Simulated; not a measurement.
GeI2 (started from an entry of an open crystallographic database) at its r2SCAN+rVV10 geometry, run at 4 levels of theory. (Simulation; no magnetic order is allowed.)

The LDA input:
```yaml
crystal:
  lattice:
    - [4.2244273054, 0.0, 0.0]
    - [-2.1122136527, 3.6584613629, 0.0]
    - [0.0, 0.0, 6.8833103742]
  atoms:
    - { symbol: Ge, position: [0.0, 0.0, 0.0] }
    - { symbol: I, position: [0.3333333333, 0.6666666667, 0.2537184237] }
    - { symbol: I, position: [0.6666666667, 0.3333333333, 0.7462815763] }
kpoints:
  mp_grid: { grid: [12, 12, 4] }
  band_path:
    path:
      - [0.0, 0.0, 0.0]
      - [0.5, 0.0, 0.0]
      - [0.3333333333, 0.3333333333, 0.0]
      - [0.0, 0.0, 0.5]
      - [0.5, 0.0, 0.5]
      - [0.3333333333, 0.3333333333, 0.5]
      - [-0.151042, 0.0, -0.294271]
    npoints: 1
hamiltonian:
  xc: lda
scf:
  occupations: { method: fixed }
  n_extra_bands: 4
output:
  forces: true
  stress: true
  eigenvalues: true
```

Main results, then, where recorded, the levels near the gap in eV from the Fermi energy (columns number the bands from 0), one row a point of the path (Γ, M, K, A, L, H, (-0.151, 0, -0.294)):
```
Crystal: 3 atoms, lattice volume = 106.381 Å³
Symmetry: 12 space group operations
Space group: P-3m1 (ITA 164)
```
```
Basis set: ecut = 420 eV, 2093 PW (Γ)
k-points: 69 of 576
SCF 1 converged in 7 iterations: F = -18928.367583 eV  dr2 = 4.38e-8
Free energy (F): -18928.367583 eV
Fermi energy:    5.482532 eV
--- Forces (eV/Å), atoms counted from 1 ---
  atom   1  Ge      0.00000      0.00000      0.00000
  atom   2  I       0.00000      0.00000    -0.18684
  atom   3  I       0.00000      0.00000      0.18684
--- Stress (GPa, compression-positive) ---
       -1.705548       0.000000       0.000000
        0.000000      -1.705548       0.000000
        0.000000       0.000000      -1.722342
  P = ⅓ Tr σ = -1.7111 GPa (-17.111 kbar)
```
```tsv
band_21	band_22	band_23	band_24	band_25	band_26
-1.020	-1.020	-1.001	2.096	2.655	2.655
-2.005	-1.009	-0.639	2.422	3.187	4.380
-2.009	-2.009	-0.815	3.998	3.998	4.209
-0.880	-0.880	-0.051	1.808	2.488	2.488
-1.640	-1.329	-1.086	2.957	3.084	3.642
-1.135	-1.135	-0.167	2.909	2.909	3.574
-1.209	-0.821	0.001	2.214	2.744	3.077
```

The LDA gap is indirect, 1.81 eV (k = (-0.151, 0, -0.294) to A), below the direct gap of 1.86 eV at A.

Problem. Another run on the same cell gave
```
Basis set: ecut = 420 eV, 2093 PW (Γ)
k-points: 69 of 576
SCF 1 converged in 9 iterations: F = -19327.986832 eV  dr2 = 3.19e-8
Free energy (F): -19327.986832 eV
Fermi energy:    5.909881 eV
--- Forces (eV/Å), atoms counted from 1 ---
  atom   1  Ge      0.00000      0.00000      0.00000
  atom   2  I       0.00000      0.00000      0.04837
  atom   3  I       0.00000      0.00000    -0.04837
--- Stress (GPa, compression-positive) ---
        1.438625       0.000000       0.000000
        0.000000       1.438625       0.000000
        0.000000       0.000000       1.456540
  P = ⅓ Tr σ = 1.4446 GPa (14.446 kbar)
```
```tsv
band_42	band_43	band_44	band_45	band_46	band_47	band_48	band_49	band_50	band_51	band_52	band_53
-0.992	-0.992	-0.882	-0.882	-0.831	-0.831	2.008	2.008	2.510	2.510	2.744	2.744
-2.306	-2.306	-1.195	-1.195	-0.576	-0.576	2.384	2.384	3.129	3.129	4.327	4.327
-2.164	-2.164	-2.049	-2.049	-0.854	-0.854	3.927	3.927	3.931	3.931	4.153	4.153
-1.084	-1.084	-0.687	-0.687	-0.002	-0.002	1.792	1.792	2.308	2.308	2.558	2.558
-2.152	-2.152	-1.322	-1.322	-0.995	-0.995	2.882	2.882	3.030	3.030	3.628	3.628
-1.401	-1.401	-1.212	-1.212	-0.210	-0.210	2.871	2.871	2.904	2.904	3.529	3.529
-1.356	-1.356	-0.888	-0.888	-0.001	-0.001	2.177	2.177	2.696	2.696	3.047	3.047
```
Which level of theory and mesh gave it?

Solution. It is PBE+SOC, on 12×12×4; the blocks that differ from the first input, but for the band path:
```yaml
hamiltonian:
  xc: pbe
scf:
  occupations: { method: fixed }
  n_extra_bands: 8
magnetization:
  noncollinear: true
  spin_orbit: true
```
PBE+SOC gives an indirect gap of 1.792 eV, from k = (0, 1/6, -1/4) to A; the least direct gap is 1.794 eV at A. Least and direct gap differ so little that the kind isn't settled. The mean pressure at these positions is +1.44 GPa, compression counted positive.

Problem. Another run on the same cell gave
```
Basis set: ecut = 500 eV, 2731 PW (Γ)
k-points: 69 of 576
SCF 1 converged in 7 iterations: F = -19359.867117 eV  dr2 = 2.73e-8
Free energy (F): -19359.867117 eV
Fermi energy:    5.618188 eV
--- Forces (eV/Å), atoms counted from 1 ---
  atom   1  Ge      0.00000      0.00000      0.00000
  atom   2  I       0.00000      0.00000    -0.01760
  atom   3  I       0.00000      0.00000      0.01760
--- Stress (GPa, compression-positive) ---
        0.775314       0.000000       0.000000
        0.000000       0.775314       0.000000
        0.000000       0.000000       0.792802
  P = ⅓ Tr σ = 0.7811 GPa (7.811 kbar)
```
```tsv
band_21	band_22	band_23	band_24	band_25	band_26
-1.209	-1.179	-1.176	2.456	2.821	2.821
-2.123	-1.198	-0.695	2.768	3.390	4.687
-2.179	-2.179	-0.819	4.288	4.288	4.457
-1.067	-1.067	-0.019	2.217	2.652	2.652
-1.749	-1.515	-1.153	3.223	3.438	3.851
-1.321	-1.321	-0.179	3.230	3.230	3.815
-1.389	-1.009	0.000	2.544	2.916	3.342
```
Which level of theory and mesh gave it?

Solution. It is r2SCAN, on 12×12×4; the blocks that differ from the first input, but for the band path:
```yaml
hamiltonian:
  xc: r2scan
```
The r2SCAN gap is indirect, 2.22 eV (k = (-0.151, 0, -0.294) to A), below the direct gap of 2.24 eV at A. Least and direct gap differ so little that the kind isn't settled. The mean pressure is +0.78 GPa (compression positive), so r2SCAN would enlarge the cell's volume.

HSE06. Against the first input these blocks differ (the band path and keys that only write files left aside):
```yaml
kpoints:
  mp_grid: { grid: [6, 6, 4] }
hamiltonian:
  xc: hse06
```

```
Basis set: ecut = 420 eV, 2093 PW (Γ)
k-points: 24 of 144
SCF 1 stopped early in 2 iterations: F = -19321.796687 eV  dr2 = 2.24e-4
Exchange kernel: α = 0.2500, screened, ω = 0.2079 Å⁻¹, Wigner–Seitz truncation, v(0) = 1046.8614 eV·Å³, q-mesh 6×6×4
SCF 2 stopped early in 7 iterations: F = -19331.846943 eV  dr2 = 1.47e-6
hybrid outer 1: dexx = +9.727e-3 eV, tail = 5.35e-5 eV
SCF 3 converged in 6 iterations: F = -19331.846655 eV  dr2 = 1.51e-10
hybrid outer 2: dexx = +7.272e-7 eV, tail = 2.11e-8 eV, Δε = 2.76e-3 eV, ΔF = 1.31e-2 eV/Å
SCF 4 converged in 2 iterations: F = -19331.846655 eV  dr2 = 8.48e-11
hybrid outer 3: dexx = +2.570e-10 eV, tail = 3.46e-10 eV, Δε = 3.57e-5 eV, ΔF = 6.41e-5 eV/Å
Free energy (F): -19331.846655 eV
Fermi energy:    5.368919 eV
--- Forces (eV/Å), atoms counted from 1 ---
  atom   1  Ge      0.00000      0.00000      0.00000
  atom   2  I       0.00000      0.00000    -0.08966
  atom   3  I       0.00000      0.00000      0.08966
--- Stress (GPa, compression-positive) ---
        0.723312       0.000000       0.000000
        0.000000       0.723312       0.000000
        0.000000       0.000000       0.657872
  P = ⅓ Tr σ = 0.7015 GPa (7.015 kbar)
```
```tsv
band_21	band_22	band_23	band_24	band_25	band_26
-1.279	-1.236	-1.220	2.836	3.329	3.329
-2.241	-1.267	-0.739	3.181	3.909	5.235
-2.301	-2.301	-0.848	4.826	4.826	5.036
-1.131	-1.131	-0.024	2.587	3.149	3.149
-1.848	-1.600	-1.222	3.700	3.856	4.401
-1.395	-1.395	-0.186	3.679	3.679	4.361
-1.459	-1.064	0.003	2.966	3.427	3.828
```

HSE06 gives an indirect gap of 2.58 eV, from k = (-0.151, 0, -0.294) to A; the least direct gap is 2.61 eV at A. The mean pressure at these positions is +0.7 GPa, compression counted positive. The stress of a hybrid is loosely converged here.

The hybrids run on coarser meshes, which limits their stresses and small splittings of levels.

Totals of different functionals, or with and without spin-orbit coupling, can't be compared.

Only the levels marked +SOC include spin-orbit coupling.

The meshes of the hybrids are coarse, so their gaps aren't converged to the digits shown.

Time and hardware: 7 timed runs behind this (inputs of 3 atoms) took 3.6 s to 2.1 min of wall time each (median 7 s), on 2 threads (processor not recorded). For example: LDA single point, 3.6 s; PBE band structure, 4.9 s; r2SCAN single point, 7 s; r2SCAN+rVV10 relaxation, 26 s; HSE06 single point, 2.1 min. Launch command: `dft run input.yaml --threads 2 --pin off --max-ram 2211MiB --backend cpu --events-out ev --progress --plain --runs-dir out`. Each time covers all that its run computed. The program was a development build.
